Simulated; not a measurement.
**NiO2: the effect of fixed moment**

Crystal: NiO2.

```xyz
6
Lattice="2.9122 0.0000 0.0000 -1.4561 2.5220 0.0000 0.0000 0.0000 10.5553" Properties=species:S:1:pos:R:3 pbc="T T T"
Ni    0.0000    0.0000    5.2776
Ni    0.0000    0.0000    0.0000
O     0.0000    1.6813    6.2179
O     0.0000    1.6813    9.6150
O     1.4561    0.8407    4.3374
O     1.4561    0.8407    0.9403
```

The cell comes from a database or a generator and needn't be the stable form of this composition.

Alike in all runs:

* Program: an electronic-structure code
* Task: single point
* Functional: PBE
* Potentials or basis: built-in PAW
* Cutoff: 420 eV (not typed: the program's choice for these potentials)
* k mesh: 9 × 9 × 2
* Occupations: fermi-dirac, width 0.05 eV

```tsv
fixed moment	spin	starting moments	energy over the lowest run (meV/atom)	pressure (GPa)	largest force (eV/Å)
0	collinear spin, program default start	-	0.0	-9.7	0.60
0.5	collinear spin, ferromagnetic start	[0.25, 0.25, 0.0, 0.0, 0.0, 0.0] μB	44.7	-8.9	0.61
1	collinear spin, ferromagnetic start	[0.5, 0.5, 0.0, 0.0, 0.0, 0.0] μB	92.6	-8.0	0.61
1.5	collinear spin, ferromagnetic start	[0.75, 0.75, 0.0, 0.0, 0.0, 0.0] μB	142.2	-6.9	0.60
2	collinear spin, ferromagnetic start	[1.0, 1.0, 0.0, 0.0, 0.0, 0.0] μB	?	?	?
2.5	collinear spin, ferromagnetic start	[1.25, 1.25, 0.0, 0.0, 0.0, 0.0] μB	240.8	-4.3	0.56
3	collinear spin, ferromagnetic start	[1.5, 1.5, 0.0, 0.0, 0.0, 0.0] μB	287.5	-3.0	0.53
4	collinear spin, ferromagnetic start	[2.0, 2.0, 0.0, 0.0, 0.0, 0.0] μB	374.3	-0.4	0.41
```

Q: What does the run with fixed moment 2 give?

A: Energy over the lowest run 191.9 meV/atom; pressure -5.6 GPa; largest force 0.59 eV/Å.

Worked out: A parabola through the other rows of the energy over the lowest run, of slope 94.8 meV/atom per unit of fixed moment there, gives 191.3 meV/atom, against the run's 191.9. A parabola through the other rows of the pressure, of slope 2.37 GPa per unit of fixed moment there, gives -5.6 GPa, against the run's -5.6. A parabola through the other rows of the largest force, of slope -0.0457 eV/Å per unit of fixed moment there, gives 0.59 eV/Å, against the run's 0.59.

Caveats: the total moment is fixed, so each spin has its own Fermi level; the thresholds are loose for stress.

Timing: 8 timed runs behind this (PBE single point; inputs of 6 atoms) took 2.1 to 6.6 s of wall time each (median 5.2 s), on 2 threads of Intel Xeon Platinum 8488C (Sapphire Rapids). Launch command: `dft run input.yaml --threads 2 --pin off --max-ram 5632MiB --backend cpu --events-out ev --progress --plain --runs-dir out`. The hosts were shared with other jobs. The program was a development build.
